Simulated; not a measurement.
Na3PaF8 — coordination and ²³Na quadrupole coupling

Cell: a COD entry whose atoms were relaxed with PBE, the cell held.

Space group I4/mmm (No. 139); a = 5.4930, c = 10.9700 Å.

| site | Wyckoff | site symmetry | x | y | z |
| --- | --- | --- | --- | --- | --- |
| Na1 | 4d | -4m2 | 0.0000 | 0.5000 | 0.2500 |
| Na3 | 2b | 4/mmm | 0.0000 | 0.0000 | 0.5000 |
| Pa | 2a | 4/mmm | 0.0000 | 0.0000 | 0.0000 |
| F | 16m | ..m | 0.2331 | 0.2331 | 0.1169 |

One atom of each set is listed; the run and its k-mesh use a cell of 12 atoms with edges of 6.72, 6.72, 6.72 Å.

All values are calculated (DFT, PBE, plane waves and PAW, scalar-relativistic, 420 eV cutoff, Γ-centred 6×6×6 k-points, Fermi–Dirac smearing 0.02 eV), not measured.

Q(²³Na) = 104.0 mb.

(1) Rank these Na sites by |C_Q|, smallest first.
A. Na1: 8 F at 2.43 Å
B. Na3: 8 F at 2.44 Å

Answers

(1) A (0.292 MHz, η = 0.00), B (0.645 MHz, η = 0.00).

An axis of threefold or higher order runs through Na1 and Na3, so V_zz lies along it and η is zero. Like point charges on the first shell alone (each adding as 1/d³) would give the same order.

Timing: a run of the calculation behind this (12 atoms in its input) took 48 s of wall time on one thread of Intel Xeon Platinum 8488C (Sapphire Rapids). Command: `dft run input.yaml --threads 1 --pin off --max-ram 3072MiB --backend cpu --events-out ev --progress --plain --runs-dir out`. The host was shared, and the program was a development build.
